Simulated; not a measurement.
**NbRu: do energies and stresses tell the same story?**

Computed with an electronic-structure code, DFT PBE, scalar-relativistic, plane waves, PAW.

Settings: cutoff 420 eV, Γ-centred mesh 14×14×14 on the computed 2-atom cell, Gaussian smearing of 0.10 eV; no spin polarisation.

Relaxed cell: Pm-3m, a = 3.173 Å, b = 3.173 Å, c = 3.173 Å, α = 90.00°, β = 90.00°, γ = 90.00°, 2 atoms in the primitive cell. Whether it is the stable form of this composition wasn't checked.

Energies at zero smearing and pressures from the stress tensor, at volumes with shape and atoms relaxed:
```
V (Å³/atom) E − E(first) (meV/atom) P (GPa)
     14.060                     0.00    39.18
     14.540                   -98.24    26.93
     15.019                  -162.49    16.48
     15.498                  -197.83     7.58
     15.978                  -208.60     0.00
     16.457                  -198.46    -6.45
     16.936                  -170.48   -11.95
     17.575                  -109.98   -18.02
```

**Question.** Check P = −dE/dV between neighbouring volumes, and get the bulk modulus from the pressures alone.

**Answer.** With 1 eV/Å³ = 160.2 GPa:
```json
{"middle V (Å³/atom)": "14.300", "−ΔE/ΔV (GPa)": "32.838", "mean P (GPa)": "33.055"}
{"middle V (Å³/atom)": "14.779", "−ΔE/ΔV (GPa)": "21.474", "mean P (GPa)": "21.704"}
{"middle V (Å³/atom)": "15.259", "−ΔE/ΔV (GPa)": "11.813", "mean P (GPa)": "12.031"}
{"middle V (Å³/atom)": "15.738", "−ΔE/ΔV (GPa)": "3.602", "mean P (GPa)": "3.794"}
{"middle V (Å³/atom)": "16.217", "−ΔE/ΔV (GPa)": "-3.392", "mean P (GPa)": "-3.224"}
{"middle V (Å³/atom)": "16.697", "−ΔE/ΔV (GPa)": "-9.351", "mean P (GPa)": "-9.202"}
{"middle V (Å³/atom)": "17.256", "−ΔE/ΔV (GPa)": "-15.168", "mean P (GPa)": "-14.983"}
```

The two differ by 0.23 GPa at most. The mean of two end pressures misses the average over a step by about ΔV² P″/12, up to 0.16 GPa here; with that taken off 0.10 GPa remains. The stress is the derivative of the free energy, not of the energy at zero smearing, and with free energies 0.00 GPa remains. Around V = 15.978 Å³/atom, the two neighbours give B = −V ΔP/ΔV = 15.978 × 14.04 / 0.959 = 233.9 GPa, against B0 = 232.9 GPa from the Birch–Murnaghan fit of the energies.

Wall times with 2 atoms in the input, where recorded: PBE single point (8 runs), 3.6 to 24 s each; PBE cell relaxation, 22 s. They ran on one thread of Arm Neoverse V1. Launch command: `dft run input.yaml --threads 1 --pin off --max-ram 2560MiB --backend cpu --events-out ev --progress --plain --runs-dir out`. This isn't a like-for-like benchmark. The hosts were shared with other jobs. The program was a development build.
